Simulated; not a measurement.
The calculation used an electronic-structure code, DFT PBE+D3(BJ), scalar-relativistic, plane waves, PAW. Settings: cutoff 420 eV, Γ-centred meshes spaced at most about 0.3 Å⁻¹, and about 0.25 Å⁻¹ or finer for metals (2π included), Gaussian smearing. No spin polarisation.

Each guess is relaxed in cell and atoms at zero pressure, on a coarse mesh first where it starts far from rest and then on a converged one. The steps can't lower the symmetry of the start, but it can rise. Energies are static (0 K, no zero-point motion).

Two unrelaxed guesses for WO2:

A.

```cif
data_structure
_symmetry_space_group_name_H-M 'R-3m:H'
_symmetry_Int_Tables_number 166
_cell_length_a 3.6575
_cell_length_b 3.6575
_cell_length_c 16.2056
_cell_angle_alpha 90.000
_cell_angle_beta 90.000
_cell_angle_gamma 120.000
_cell_volume 187.75
loop_
_atom_site_label
_atom_site_type_symbol
_atom_site_symmetry_multiplicity
_atom_site_Wyckoff_symbol
_atom_site_fract_x
_atom_site_fract_y
_atom_site_fract_z
_atom_site_occupancy
W1 W 3 a 0.00000 0.00000 0.00000 1
O1 O 6 c 0.66667 0.33333 0.75280 1
```

B.

```cif
data_structure
_symmetry_space_group_name_H-M 'P3m1'
_symmetry_Int_Tables_number 156
_cell_length_a 3.1600
_cell_length_b 3.1600
_cell_length_c 4.8357
_cell_angle_alpha 90.000
_cell_angle_beta 90.000
_cell_angle_gamma 120.000
_cell_volume 41.82
loop_
_atom_site_label
_atom_site_type_symbol
_atom_site_symmetry_multiplicity
_atom_site_Wyckoff_symbol
_atom_site_fract_x
_atom_site_fract_y
_atom_site_fract_z
_atom_site_occupancy
W1 W 1 a 0.00000 0.00000 0.59881 1
O1 O 1 a 0.00000 0.00000 0.00000 1
O2 O 1 b 0.33333 0.66667 0.46241 1
```

Task: Do they relax into the same structure? If not, which is lower?

Result: No. A ends lower, by 204 meV/atom. A: R-3m at 20.9 Å³/atom → R-3m at 12.5 Å³/atom; B: P3m1 at 13.9 Å³/atom → P3m1 at 13.8 Å³/atom. Counting O atoms around W (those within 1.25 times the shortest such distance or 1.15 times the sum of covalent radii; a plus sign parts nearer from farther groups), the end of A has W 6 and the end of B has W 1+3. End of A. Conventional cell: a = 2.884 Å, c = 15.657 Å. W is surrounded by 6 O at 2.06 Å and 6 W at 2.88 Å; around O lie 3 W at 2.06 Å. End of B. Conventional cell: a = 3.086 Å, c = 5.009 Å. Around W lie 1 O at 1.70 Å and 3 O at 2.04 Å; O on its first site has 1 W at 1.70 Å; O on its second site has 3 W at 2.04 Å.

Ends held by symmetry can be saddle points. Neither end is the lowest form computed: that has the rutile type, space group P4_2/mnm (No. 136), is reached from a Materials Project cell and lies 0.35 eV/atom below the better end. These runs have no spin–orbit coupling, which can matter for W. A magnetic state wasn't ruled out in cells without spin, among them R-3m. Some types were kept out of the candidates beforehand, so the set may lack a known form.
